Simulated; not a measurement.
Crystal: TaRu.

```
Ta Ru
1.0
     3.18700    0.00000    0.00000
     0.00000    3.18700    0.00000
     0.00000    0.00000    3.18700
Ta Ru
1 1
Direct
  0.50000 0.50000 0.50000
  0.00000 0.00000 0.00000
```

```yaml
Program: an electronic-structure code
Task: relaxation of cell and atoms
Functional: PBEsol
Dispersion: D3(BJ)
Potentials_or_basis: built-in PAW
Cutoff: "420 eV (not typed: the program's choice for these potentials)"
k_mesh: 8 × 8 × 8
Occupations: fermi-dirac, width 0.05 eV
Spin: no spin polarisation
```

At the start: volume 16.19 Å³/atom.

Q: Where does the relaxation end?

A: It ends after 5 steps and the volume is 15.11 Å³/atom (-6.7 %); space group Pm-3m (No. 221, to 0.05 Å).

The path:
| step | energy change (eV) | largest force (eV/Å) | volume (Å³) |
| --- | --- | --- | --- |
| 1 | 0.0000 | 0.0000 | 32.37 |
| 2 | -0.1211 | 0.0000 | 30.48 |
| 3 | -0.1232 | 0.0000 | 30.18 |
| 4 | -0.1232 | 0.0000 | 30.22 |
| 5 | -0.1225 | 0.0000 | 30.22 |

Final structure:
```
CELL_PARAMETERS angstrom
3.11465 0.00000 0.00000
0.00000 3.11465 0.00000
0.00000 0.00000 3.11465
ATOMIC_POSITIONS crystal
Ta 0.50000 0.50000 0.50000
Ru 0.00000 0.00000 0.00000
```

Caveat: the plane-wave basis is chosen anew once the cell has moved, so the energies of steps on either side of that aren't comparable; pairwise dispersion overbinds metals, which lowers pressure and volume; the PAW data sets come from PBE, with cores solved anew for the run's functional, which leaves a small shift of forces and pressure.

The PBEsol+D3(BJ) cell relaxation behind this (2 atoms in its input) took 3.9 s on 2 threads of AMD EPYC 7R13 (Zen 3), with a peak memory of 0.37 GiB. Command: `dft run input.yaml --threads 2 --pin off --max-ram 5632MiB --backend cpu --events-out ev --progress --plain --runs-dir out`. The host was shared, so the time is rough. The program was a development build.
